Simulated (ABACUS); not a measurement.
VH2:

```
V H
1.0
     0.00000    2.13550    2.13550
     2.13550    0.00000    2.13550
     2.13550    2.13550    0.00000
V H
1 2
Cartesian
  0.0000 0.0000 0.0000
  3.2032 3.2032 3.2032
  1.0677 1.0677 1.0677
```

```yaml
Program: ABACUS 3.10.1
Task: single point
Functional: PBE
Potentials_or_basis: PseudoDojo NC SR 0.4.1 PBE standard
Cutoff: 1143 eV
Density_cutoff: 4572 eV
Basis: plane waves
k_mesh: 11 × 11 × 11
Occupations: fermi-dirac, width 0.05 eV
Spin: collinear spin, ferromagnetic start
Starting_moments: "[2.0, 0.0, 0.0] μB"
```

On this cell: pressure -7.0 GPa; largest force zero by symmetry; net moment 0.00 μB per cell; band gap on the k mesh none (metal or under the smearing width).

The same run follows on a disturbed copy (atoms moved at random, drawn with an rms of 0.05 Å):

```
V H
1.0
     0.00000    2.13550    2.13550
     2.13550    0.00000    2.13550
     2.13550    2.13550    0.00000
V H
1 2
Cartesian
  0.0156 0.0245 -0.0474
  3.1796 3.1977 3.1715
  1.1061 1.0434 1.0586
```

Question: What does the disturbed cell give?

Answer: The energy (extrapolated to zero smearing) moves by +6.0 meV/atom; pressure -6.7 GPa; largest force 0.446 eV/Å; net moment 0.00 μB per cell; band gap on the k mesh none (metal or under the smearing width).

Forces on the atoms (eV/Å):
```
V   -0.043 -0.355  0.266
H    0.233  0.116 -0.063
H   -0.190  0.240 -0.204
```

Stress tensor (GPa, compression positive):
```
-6.71 -0.67  0.59
-0.67 -6.80 -2.07
 0.59 -2.07 -6.72
```

Timing: of two timed runs behind this (PBE single point; inputs of 3 atoms), the shorter needed 26 s of wall time and the longer 3.6 min, on 4 MPI ranks of Intel Xeon Platinum 8375C (Ice Lake). Launch command: `OMP_NUM_THREADS=1 mpirun -np 4 abacus > log`. The hosts were shared with other jobs, which can slow a run.
